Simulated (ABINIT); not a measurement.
TaC:

```
CELL_PARAMETERS angstrom
0.00000 2.22300 2.22300
2.22300 0.00000 2.22300
2.22300 2.22300 0.00000
ATOMIC_POSITIONS crystal
Ta 0.00000 0.00000 0.00000
C 0.50000 0.50000 0.50000
```

Base run:

- Program: ABINIT 10.8.3 (patched build)
- Functional: PW91
- Potentials or basis: JTH PAW PBE v2.0
- Cutoff: 544 eV
- k mesh: 10 × 10 × 10
- Occupations: fermi-dirac, width 0.05 eV
- Spin: spin-orbit coupling, no magnetisation

Its results: band gap on the k mesh none (metal or under the smearing width); pressure 6.9 GPa.

Problem. The run is repeated on the same cell with these changes: functional from PW91 to BLYP. What comes out?

Solution. Band gap on the k mesh none (metal or under the smearing width); pressure 17.3 GPa.

BLYP binds less tightly than PW91, so the same cell stands under more pressure.

Caveats: the PAW data sets were made with another functional, which shifts forces and pressure a little (some runs); so large a pressure means that the cell lies far from this level's equilibrium, or that cutoff or potentials fall short (some runs); the potentials were made for another functional, which shifts forces and pressure (some runs).

Wall-clock times with 2 atoms in the input: BLYP band structure with spin-orbit coupling, 2.7 min; PW91 band structure with spin-orbit coupling, 2.9 min. They ran on one thread of Arm Neoverse V1. Launch command: `abinit run.abi > log 2>&1`. The times give a sense of scale, and aren't a controlled comparison. The hosts were shared with other jobs.
